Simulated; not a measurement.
**TiSe2: response to strain**

Aim: deform TiSe2 (zz strain of -2 %) and compute stress, forces and field gradients with LAPW, PAW and all-electron datasets made for the crystal.

A COD entry behind a cell of this session may itself be a prediction, so a difference from it is no test against experiment.

Program: an electronic-structure code. Level of theory: DFT PBEsol, scalar-relativistic. These are calculated values, not measurements.

### 1 The starting structure

Symmetry: P-3m1, No. 164, trigonal system. The conventional cell has a = 3.536 Å, b = 3.536 Å, c = 6.004 Å, α = 90.00°, β = 90.00°, γ = 120.00°. Ti (site symmetry -3m) is surrounded by 6 Se at 2.55 Å. Se (site symmetry 3m) is surrounded by 3 Ti at 2.55 Å.

As a file:

```
CELL_PARAMETERS angstrom
3.53600 0.00000 0.00000
-1.76800 3.06227 0.00000
0.00000 0.00000 6.00400
ATOMIC_POSITIONS crystal
Ti 0.00000 0.00000 0.00000
Se 0.33333 0.66667 0.25520
Se 0.66667 0.33333 0.74480
```

Atoms are numbered in the order of the input: Ti1, Se2, Se3.

### 2 The deformed structure

Space group P-3m1 before, P-3m1 after.

### 3 Full-potential LAPW

Contents of input.yaml:

```yaml
crystal:
  lattice:
    - [3.5360018066, 0.0, 0.0]
    - [-1.7680009033, 3.0622673924, 0.0]
    - [0.0, 0.0, 5.88392]
  atoms:
    - { symbol: Ti, position: [0.0, 0.0, 0.0] }
    - { symbol: Se, position: [0.3333333333, 0.6666666667, 0.2552] }
    - { symbol: Se, position: [0.6666666667, 0.3333333333, 0.7448] }
kpoints:
  mp_grid: { grid: [12, 12, 6] }
  band_path:
    path:
      - [0.0, 0.0, 0.0]
      - [0.5, 0.0, 0.0]
      - [0.3333333333, 0.3333333333, 0.0]
      - [0.0, 0.0, 0.0]
      - [0.0, 0.0, 0.5]
      - [0.5, 0.0, 0.5]
      - [0.3333333333, 0.3333333333, 0.5]
      - [0.0, 0.0, 0.5]
      - [0.5, 0.0, 0.5]
    npoints: 5
scf:
  occupations: { method: fermi_dirac, width: 0.03 }
hamiltonian:
  xc: pbesol
  pseudopotentials: { kind: all_electron, lapw: { basis_error: 0.001 } }
output:
  forces: true
  stress: true
  eigenvalues: true
```

Started as:

```console
$ dft run input.yaml --threads 1 --pin off --max-ram 6144MiB --backend cpu --events-out ev --progress --plain --runs-dir out
```

What it wrote:

```text
LAPW: plane waves up to 8.484 Å⁻¹, error target 1.0e-3 eV per atom; small_component_spin mean_spin; Ti in spheres of 1.271 Å, 12 of its electrons in bands, Dirac shells []; Se in spheres of 1.263 Å, 24 of its electrons in bands, Dirac shells []
Engine: dft
Pseudopotentials: kind: all_electron
Pseudopotential: Ti, LAPW, valence charge 12, Koelling and Harmon's equation, gaussian nucleus
Pseudopotential: Se, LAPW, valence charge 24, Koelling and Harmon's equation, gaussian nucleus
Functional definition: PBEsol
  exchange = pbesol_x
  correlation = pbesol_c
Crystal: 3 atoms, lattice volume = 63.712 Å³
Basis set: ecut = 274.2230459162472 eV, 663 PW (Γ), exchange–correlation at level 2
Bands: 36, of which v1, the nominal top of the filled ones, is band 30 counted from 1 (29 counted from 0)
Symmetry: 12 space group operations
Space group: P-3m1 (ITA 164), of the structure as read, at distance tolerance 4.0e-5 Å
k-points: 100 of 864
Non-local potential: Ti, projectors of the file, none
Non-local potential: Se, projectors of the file, none
Initial density: superposition of atomic densities (chi_scale 0.1, normalization cell, long waves kept (reshape's long-wave potential 0.09 eV rms))
Initial wavefunctions: plane waves of lowest kinetic energy (no species holds an atomic orbital)
Functional: x = pbesol(κ = 0.804, μ = 0.12345679012345678), c = pbesol(β = 0.046)
iter 1 solved again at ethr=1.54e-3 eV; its pass at ethr=1.00e-1 eV (dr2=9.23e-1 eV) is discarded
SCF iter   1: F=—  HF=-155373.034108 eV  |F-HF|=—  |Δ(HF+E_count)|=         —  Δρ=3.25e-2  dr2=9.24e-1  ethr=1.54e-3  ⟨swp⟩=2.0  Hψ=23504  notcnv=0
preconditioner: auto → LDOS  [metal: Δε(μ)=0.030 eV  Ē_g=8.403 eV  σ=0.030 eV  W_gap=0.24  n_scr=22 (ndim 8)  ℏωp=18.6 eV  f_vac=0.034  D(μ)=0.57/eV (n_scr^D=2)  β→1.0]
SCF iter   2: F=—  HF=-155373.180674 eV  |F-HF|=—  |Δ(HF+E_count)|=   1.47e-1  Δρ=3.28e-2  dr2=1.02e0  ethr=1.54e-3  ⟨swp⟩=3.1  Hψ=12691  notcnv=0
iter 3 solved again at ethr=1.01e-4 eV; its pass at ethr=1.54e-3 eV (dr2=6.09e-2 eV) is discarded
SCF iter   3: F=—  HF=-155372.620023 eV  |F-HF|=—  |Δ(HF+E_count)|=   5.61e-1  Δρ=6.44e-3  dr2=6.08e-2  ethr=1.01e-4  ⟨swp⟩=2.0  Hψ=19414  notcnv=0
SCF iter   4: F=—  HF=-155372.613049 eV  |F-HF|=—  |Δ(HF+E_count)|=         —  Δρ=2.15e-3  dr2=1.35e-2  ethr=1.01e-4  ⟨swp⟩=2.2  Hψ=11523  notcnv=0
the basis was enlarged: its passes take 227.3 KiB over the memory plan, 1 of 1 planned eigensolver slots
SCF iter   5: F=—  HF=-155372.609772 eV  |F-HF|=—  |Δ(HF+E_count)|=   3.28e-3  Δρ=3.13e-4  dr2=1.30e-4  ethr=2.24e-5  ⟨swp⟩=2.1  Hψ=11069  notcnv=0
SCF iter   6: F=—  HF=-155372.609762 eV  |F-HF|=—  |Δ(HF+E_count)|=   1.04e-5  Δρ=4.21e-5  dr2=1.14e-6  ethr=2.17e-7  ⟨swp⟩=2.7  Hψ=11039  notcnv=0
SCF iter   7: F=—  HF=-155372.609762 eV  |F-HF|=—  |Δ(HF+E_count)|=   2.65e-7  Δρ=1.17e-5  dr2=3.36e-8  ethr=1.90e-9  ⟨swp⟩=2.9  Hψ=11119  notcnv=0
SCF iter   8: F=-155372.609762 eV  HF=-155372.609762 eV  |F-HF|=3.38e-9  |Δ(HF+E_count)|=   6.58e-9  Δρ=2.80e-6  dr2=1.80e-9  ethr=5.61e-11  ⟨swp⟩=3.0  Hψ=11514  notcnv=0
SCF 1 converged in 8 iterations: F = -155372.609762 eV  dr2 = 1.80e-9
NSCF: frozen V_eff on 41 k-points
SCF converged after 8 iterations
Free energy (F): -155372.609762 eV
Harris-Foulkes:  -155372.609762 eV  (|F-HF|=3.38e-9)
Internal energy: -155372.607945 eV  (E = F + TS)
E sigma→0 (E₀):  -155372.608853 eV
Entropy (-TS):   -0.001817 eV (-0.606 meV/atom)
Fermi energy:    10.419220 eV
--- Per-component energies (eV) ---
  E_band       = -3315.272263
  E_kinetic    = 158711.711036
  E_xc         = -5822.383096
  E_electrostatic = -308261.935885  (all electrons and nuclei)
  E_smearing   = -0.001817  (= −TS)
  E_closure    = 0.000000  (closes the sum)
  E_atoms      = -155354.288798  (free atoms, spherical and without spin; not in F)
  Σ components = -155372.609762   (vs F -155372.609762, Δ=0.00e0)
  Basis errors (estimates in eV, not in F): energy 3.8e-4 per atom: plane waves 3.5e-4 (2.0e-4 summed), levels above the bands 1.4e-87, relativity 2.8e-8, radial functions 2.8e-5, core shells 1.0e-6; eigenvalues (radial functions only) 1.3e-6; not estimated: angular momenta, meshes, grids; target (lapw.basis_error) 1.0e-3; muffin-tin radii Ti 1.271 Å, Se 1.263 Å
--- Forces (eV/Å), atoms counted from 1 ---
  atom   1  Ti    -0.00000000     0.00000000     0.00000000
  atom   2  Se    -0.00000000    -0.00000000     0.19649666
  atom   3  Se    -0.00000000     0.00000000    -0.19649666
  max |Σ_I F_I| component: 4.63e-18 eV/Å
--- Stress (GPa, compression-positive) ---
       -1.547121       0.000000       0.000000
        0.000000      -1.547121      -0.000000
        0.000000      -0.000000       1.281196
  P = ⅓ Tr σ = -0.6043 GPa (-6.043 kbar)
--- Band table (eV; the first three rows and the last of 100) ---
  k-point 0: bands = ["-196.8302", "-196.8302", "-136.4977", "-136.4977", "-136.4977", "-136.4977", "-136.4909", "-136.4909", "-46.9121", "-36.9390", "-36.9390", "-36.9389", "-36.9389", "-36.9313", "-36.9313", "-36.9306", "-36.9306", "-36.9276", "-36.9271", "-23.2587", "-23.2414", "-23.2414", "-3.6744", "-2.1029", "4.9224", "7.9588", "7.9588", "10.7586", "10.8307", "10.8307", "10.8650", "10.8650", "11.0927", "13.8178", "13.8178", "15.8672"]
  k-point 1: bands = ["-196.8302", "-196.8302", "-136.4977", "-136.4977", "-136.4977", "-136.4977", "-136.4909", "-136.4909", "-46.9121", "-36.9392", "-36.9392", "-36.9387", "-36.9387", "-36.9312", "-36.9312", "-36.9306", "-36.9306", "-36.9276", "-36.9272", "-23.2587", "-23.2414", "-23.2414", "-3.6022", "-2.2309", "5.2050", "7.9740", "7.9740", "9.9125", "10.7913", "10.7913", "10.8349", "10.8349", "11.4667", "13.9128", "13.9128", "15.9696"]
  k-point 2: bands = ["-196.8302", "-196.8302", "-136.4977", "-136.4977", "-136.4977", "-136.4977", "-136.4909", "-136.4909", "-46.9121", "-36.9394", "-36.9394", "-36.9385", "-36.9385", "-36.9312", "-36.9312", "-36.9306", "-36.9306", "-36.9275", "-36.9273", "-23.2587", "-23.2414", "-23.2414", "-3.4064", "-2.5324", "5.9514", "8.0054", "8.0054", "8.6742", "10.6740", "10.6740", "10.8193", "10.8193", "11.6483", "14.1011", "14.1011", "16.2345"]
  k-point 99: bands = ["-196.8302", "-196.8302", "-136.4977", "-136.4977", "-136.4977", "-136.4977", "-136.4909", "-136.4909", "-46.9039", "-36.9389", "-36.9383", "-36.9383", "-36.9370", "-36.9310", "-36.9310", "-36.9307", "-36.9307", "-36.9263", "-36.9263", "-23.3064", "-23.3064", "-23.2344", "-1.8527", "-1.8527", "5.9835", "5.9835", "6.5455", "7.2053", "8.3623", "8.3623", "11.4503", "11.6711", "11.6711", "13.9324", "13.9324", "17.4504"]
```

Run time: 57 s. Hardware: 1 thread of Arm Neoverse V2, shared host; peak memory 0.66 GiB.

Read from it: pressure -0.60 GPa; no gap; largest force 0.196 eV/Å.

### 4 Frozen-core PAW

Contents of input.yaml:

```yaml
crystal:
  lattice:
    - [3.5360018066, 0.0, 0.0]
    - [-1.7680009033, 3.0622673924, 0.0]
    - [0.0, 0.0, 5.88392]
  atoms:
    - { symbol: Ti, position: [0.0, 0.0, 0.0] }
    - { symbol: Se, position: [0.3333333333, 0.6666666667, 0.2552] }
    - { symbol: Se, position: [0.6666666667, 0.3333333333, 0.7448] }
kpoints:
  mp_grid: { grid: [12, 12, 6] }
scf:
  occupations: { method: fermi_dirac, width: 0.03 }
hamiltonian:
  xc: pbesol
  pseudopotentials: { kind: paw }
output:
  forces: true
  stress: true
  eigenvalues: true
  efg: { contact_densities: true }
```

Started as:

```console
$ dft run input.yaml --threads 1 --pin off --max-ram 6144MiB --backend cpu --events-out ev --progress --plain --runs-dir out
```

What it wrote:

```text
[... 1 set-up line as earlier in the session ...]
Pseudopotentials: kind: paw
Pseudopotential: Ti, paw, valence charge 12, recommended cutoff 420 eV (normal)
Pseudopotential: Se, paw, valence charge 16, recommended cutoff 420 eV (normal)
[... 3 set-up lines as earlier in the session ...]
Crystal: 3 atoms, lattice volume = 63.712 Å³
Basis set: ecut = 420 eV, 1249 PW (Γ), exchange–correlation on 48×48×80 points (8 copies of the dense FFT grid, shifted against one another)
Bands: 27, of which v1, the nominal top of the filled ones, is band 22 counted from 1 (21 counted from 0)
[... 2 set-up lines as earlier in the session ...]
k-points: 100 of 864
Non-local potential: Ti, projectors of the file, l = 0: 3, l = 1: 2, l = 2: 3, l = 3: 1
Non-local potential: Se, projectors of the file, l = 0: 2, l = 1: 2, l = 2: 3, l = 3: 1
PAW form: soft (Blöchl's): semilocal exchange-correlation on the pseudo side does not see the compensation charge
PAW frozen core: Ti, regenerated for the run's functional, and the local potential with it (the file was generated under x = pbe(κ = 0.804, μ = 0.2195149727645171), c = pbe(β = 0.06672455060314922))
PAW frozen core: Se, regenerated for the run's functional, and the local potential with it (the file was generated under x = pbe(κ = 0.804, μ = 0.2195149727645171), c = pbe(β = 0.06672455060314922))
PAW one-centre angular grid: Ti, 590 points (default); XC on 64 Gauss nodes
PAW one-centre angular grid: Se, 590 points (default); XC on 64 Gauss nodes
Initial density: superposition of atomic densities (neutral atoms: chi_scale 0, normalization atom), corrected by the library's trained network
Initial wavefunctions: pseudopotential atomic-orbital guess
[... 1 set-up line as earlier in the session ...]
SCF iter   1: F=—  HF=-13325.729379 eV  |F-HF|=—  |Δ(HF+E_count)|=         —  Δρ=5.12e-3  dr2=2.26e-2  ethr=1.77e-3  ⟨swp⟩=6.0  Hψ=10299  notcnv=0
preconditioner: auto → LDOS  [metal: Δε(μ)=0.056 eV  Ē_g=7.306 eV  σ=0.030 eV  W_gap=0.38  n_scr=22 (ndim 8)  ℏωp=18.6 eV  f_vac=0.027  D(μ)=0.51/eV (n_scr^D=2)  β→1.0]
SCF iter   2: F=—  HF=-13325.740564 eV  |F-HF|=—  |Δ(HF+E_count)|=   1.12e-2  Δρ=1.04e-2  dr2=1.27e-1  ethr=5.13e-5  ⟨swp⟩=2.8  Hψ=6351  notcnv=0  defer=15
SCF iter   3: F=—  HF=-13325.727126 eV  |F-HF|=—  |Δ(HF+E_count)|=   1.34e-2  Δρ=2.11e-3  dr2=6.79e-3  ethr=5.13e-5  ⟨swp⟩=2.3  Hψ=4319  notcnv=0  defer=15
SCF iter   4: F=—  HF=-13325.726182 eV  |F-HF|=—  |Δ(HF+E_count)|=   9.44e-4  Δρ=2.39e-4  dr2=3.64e-5  ethr=1.54e-5  ⟨swp⟩=2.3  Hψ=3582  notcnv=0  defer=15
SCF iter   5: F=—  HF=-13325.726180 eV  |F-HF|=—  |Δ(HF+E_count)|=   1.85e-6  Δρ=4.39e-5  dr2=2.74e-6  ethr=8.26e-8  ⟨swp⟩=2.0  Hψ=4761  notcnv=0  defer=15
SCF iter   6: F=—  HF=-13325.726180 eV  |F-HF|=—  |Δ(HF+E_count)|=   2.83e-7  Δρ=1.41e-5  dr2=1.09e-7  ethr=6.23e-9  ⟨swp⟩=2.0  Hψ=3472  notcnv=0  defer=15
SCF iter   7: F=-13325.726180 eV  HF=-13325.726180 eV  |F-HF|=1.53e-9  |Δ(HF+E_count)|=  4.00e-10  Δρ=2.60e-6  dr2=2.18e-9  ethr=2.27e-10  ⟨swp⟩=4.5  Hψ=9688  notcnv=0
SCF 1 converged in 7 iterations: F = -13325.726180 eV  dr2 = 2.18e-9
SCF converged after 7 iterations
Free energy (F): -13325.726180 eV
Harris-Foulkes:  -13325.726180 eV  (|F-HF|=1.53e-9)
Internal energy: -13325.724366 eV  (E = F + TS)
E sigma→0 (E₀):  -13325.725273 eV
Entropy (-TS):   -0.001814 eV (-0.605 meV/atom)
Fermi energy:    9.852927 eV
--- Per-component energies (eV) ---
  E_band       = -915.136795
  E_kinetic    = 509.958893
  E_local      = -5721.957973  (includes V_loc(G=0)·N_el)
  E_nonlocal   = -1177.620140
  E_hartree    = 2763.335960
  E_xc         = -304.599890
  E_vxc        = -319.317128  (∫ρ·V_xc dr)
  E_paw        = -4756.990748  (= ΣΔE_a)
  E_vpaw       = 267.128792  (= ΣTr[D̂ρ^β])
  E_aug_tail   = -0.001089  (compensation charges beyond the density's cutoff)
  E_ewald      = -4640.005664
  E_core_change = 2.156285  (= ΣΔE_core)
  E_smearing   = -0.001814  (= −TS)
  E_closure    = -0.000000  (closes the sum)
  Σ components = -13325.726180   (vs F -13325.726180, Δ=0.00e0)
--- Forces (eV/Å), atoms counted from 1 ---
  atom   1  Ti    -0.00000000     0.00000000     0.00000000
  atom   2  Se     0.00000000     0.00000000     0.19658367
  atom   3  Se    -0.00000000    -0.00000000    -0.19658367
  max |Σ_I F_I| component: 4.63e-18 eV/Å
--- Stress (GPa, compression-positive) ---
       -1.545315       0.000000      -0.000000
        0.000000      -1.545315      -0.000000
        0.000000      -0.000000       1.280733
  P = ⅓ Tr σ = -0.6033 GPa (-6.033 kbar)
--- PAW observables at the nuclei: V_zz in 10²¹ V/m², potentials from the cell's mean, atoms counted from 1 ---
  atom   1  Ti V_zz =    -2.463249   η = 0.0000   by run symmetry: allowed
            electrostatic potential = -2526.826944 V   contact ρ = 56638.558625 e/Å³
  atom   2  Se V_zz =    -2.039055   η = 0.0000   by run symmetry: allowed
            electrostatic potential = -4711.389829 V   contact ρ = 262400.964455 e/Å³
  atom   3  Se V_zz =    -2.039055   η = 0.0000   by run symmetry: allowed
            electrostatic potential = -4711.389829 V   contact ρ = 262400.964455 e/Å³
--- Band table (eV; the first three rows and the last of 100) ---
  k-point 0: bands = ["-47.4786", "-37.5163", "-37.5163", "-37.5162", "-37.5162", "-37.5086", "-37.5086", "-37.5079", "-37.5079", "-37.5049", "-37.5044", "-23.8233", "-23.8064", "-23.8064", "-4.2415", "-2.6692", "4.3563", "7.3924", "7.3924", "10.1918", "10.2640", "10.2640", "10.2979", "10.2979", "10.5263", "13.2516", "13.2516"]
  k-point 1: bands = ["-47.4786", "-37.5165", "-37.5165", "-37.5160", "-37.5160", "-37.5086", "-37.5086", "-37.5079", "-37.5079", "-37.5048", "-37.5044", "-23.8234", "-23.8064", "-23.8064", "-4.1692", "-2.7973", "4.6389", "7.4076", "7.4076", "9.3458", "10.2244", "10.2244", "10.2681", "10.2681", "10.9003", "13.3466", "13.3466"]
  k-point 2: bands = ["-47.4786", "-37.5167", "-37.5167", "-37.5158", "-37.5158", "-37.5085", "-37.5085", "-37.5080", "-37.5080", "-37.5048", "-37.5045", "-23.8234", "-23.8064", "-23.8064", "-3.9735", "-3.0987", "5.3855", "7.4391", "7.4391", "8.1075", "10.1071", "10.1071", "10.2526", "10.2526", "11.0821", "13.5348", "13.5348"]
  k-point 99: bands = ["-47.4703", "-37.5162", "-37.5156", "-37.5156", "-37.5143", "-37.5083", "-37.5083", "-37.5081", "-37.5080", "-37.5036", "-37.5036", "-23.8715", "-23.8715", "-23.7989", "-2.4190", "-2.4190", "5.4171", "5.4171", "5.9794", "6.6388", "7.7962", "7.7962", "10.8833", "11.1039", "11.1039", "13.3661", "13.3661"]
```

Wall time 8.8 s (1 thread of Arm Neoverse V2, shared host); peak memory 0.47 GiB.

Read from it: pressure -0.60 GPa; no gap; largest force 0.197 eV/Å; Vzz Ti1 -2.46 (η = 0.00), Se2 -2.04 (η = 0.00) (10²¹ V/m²).

[end of part 1 of 2]
